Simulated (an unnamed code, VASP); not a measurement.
## AlP: VASP beside the unnamed code

```
Al P
1.0
     3.88767    0.00000    0.00000
    -1.94384    3.36683    0.00000
     0.00000    0.00000    6.38072
Al P
2 2
Direct
  0.33333 0.66667 0.00004
  0.66667 0.33333 0.50004
  0.33333 0.66667 0.37496
  0.66667 0.33333 0.87496
```

Measurements of this composition are mostly on another form, of space group No. 216.

Alike in both runs: task single point; functional PBE; k mesh 9 × 9 × 4; occupations gaussian, width 0.05 eV; no spin polarisation.

|  | VASP | unnamed code |
| --- | --- | --- |
| version | VASP 6.6.1 | unnamed code |
| potentials or method | VASP PAW PBE potentials, release 64 (Al, P) | scalar-relativistic, plane waves, PAW |
| plane-wave cutoff (eV) | 520 | 420 |
| valence electrons in the cell | 16 | 16 |

|  | VASP | unnamed code | unnamed code less VASP |
| --- | --- | --- | --- |
| gap on the k mesh at the Fermi level (eV) | 2.00 | 2.00 | +0.003 |
| least direct gap on the mesh (eV) | 2.35 | 2.35 | +0.003 |
| pressure (GPa) | -0.1 | 0.0 | +0.09 |

Caveats: an odd mesh through Γ misses points on the zone boundary, where band edges often lie.

How long it took:

- unnamed code: 6.1 s of wall time on 1 thread of an Arm Neoverse V1, started by `dft run input.yaml --threads 1 --pin off --max-ram 2048MiB --backend cpu --events-out ev --progress --plain --runs-dir out`.

Each time is that of a single run on a shared host, so it is rough. A run may also have computed things that aren't shown. The unnamed code was a development build.
